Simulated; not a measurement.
## Could CaGaSi exist in this structure?

Plane-wave DFT with scalar-relativistic PAW potentials. The crystal relaxes under PBE to P-6m2 with a = 4.149 Å, c = 4.365 Å, 21.69 Å³/atom. No spin polarisation. Whether it is the stable form of this composition wasn't checked.

```
CELL_PARAMETERS angstrom
4.14927 0.00000 0.00000
-2.07463 3.59337 0.00000
0.00000 0.00000 4.36476
ATOMIC_POSITIONS crystal
Ca 0.66667 0.33333 0.00000
Ga 0.00000 0.00000 0.50000
Si 0.33333 0.66667 0.50000
```

Test it against the elements, against displacements at the zone centre and against strain.

- Energy over the elements: -0.445 eV/atom (PBE, standard states in the same functional, gases uncorrected)
- Optical modes at Γ: all 6 real, 35 to 386 cm⁻¹ (PBEsol, no gap at this level, so no LO-TO term)
- Least eigenvalue of the elastic tensor: 40 GPa (PBEsol, smearing 0.15 eV on a cell relaxed with it; where the run has no gap this value hangs on mesh and smearing)

It passes all three tests. So it is a local minimum against everything tried and bound against the elements. Modes at other wave vectors, other structures and decomposition into other compounds weren't tested here. The modes and the tensor belong to cells relaxed at their own level (20.86 Å³/atom for the tensor), not to the cell shown; modes and shear constants soften as a cell grows, so the larger cell shown may fail a test that the smaller one passes.

Time and hardware: 9 timed runs behind this took 0.71 s to 20 min of wall time each (median 4.8 s), on 1 to 4 threads of Arm Neoverse N1 or Arm Neoverse V2 (where recorded). Of these: PBE cell relaxation (3 atoms), 49 s on one thread; PBEsol phonon run, 5.7 min on one thread; PBEsol elastic-constant run (3 atoms), 20 min on one thread. Each time covers all that its run computed. Some hosts were shared, so the times are rough. The program was a development build.
